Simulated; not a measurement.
The system is CuWO4.

```
W Cu O
1.0
     4.69640    0.00000    0.00000
     0.20748    4.86918    0.00000
     0.73154    0.13478    5.78104
W Cu O
2 2 8
Direct
  0.98340 0.26700 0.82550
  0.01660 0.73300 0.17450
  0.50380 0.23620 0.33790
  0.49620 0.76380 0.66210
  0.21550 0.05120 0.09640
  0.78450 0.94880 0.90360
  0.27070 0.09560 0.61410
  0.72930 0.90440 0.38590
  0.77570 0.43240 0.12310
  0.22430 0.56760 0.87690
  0.75190 0.41710 0.64440
  0.24810 0.58290 0.35560
```

Base run:

```yaml
Program: an electronic-structure code
Functional: LDA
Potentials_or_basis: all-electron LAPW, scalar-relativistic
Cutoff: 587 eV (chosen from the basis error)
Basis_error_allowed: 0.002 eV/atom
k_mesh: 6 × 6 × 5
Occupations: fermi-dirac, width 0.05 eV
Spin: no spin polarisation
```

Its results: band gap on the k mesh none (metal or under the smearing width); pressure -6.1 GPa; largest force 2.996 eV/Å.

Q: The run is repeated on the same cell with these changes: functional from LDA to r2SCAN. What comes out?

A: Band gap on the k mesh none (metal or under the smearing width); pressure 0.2 GPa; largest force 3.122 eV/Å.

Caveats: spin-orbit coupling is left out, which moves the levels of the heavy elements; the run has no spin polarisation; semilocal functionals often make such compounds metallic where correlation or magnetic order opens a gap, which also shifts bond lengths; forces of over 1 eV/Å show positions far from the minimum, so gaps and moduli don't describe the material at rest.

Wall time of the runs with 12 atoms in the input: LDA band structure, 2.1 min; r2SCAN band structure, 2.2 min. They ran on 8 threads of Intel Xeon 6975P-C (Granite Rapids). Launch command: `dft run input.yaml --threads 8 --pin off --max-ram 24576MiB --backend cpu --events-out ev --progress --plain --runs-dir out`. Each time covers all that its run computed. The hosts were shared, and the program was a development build.
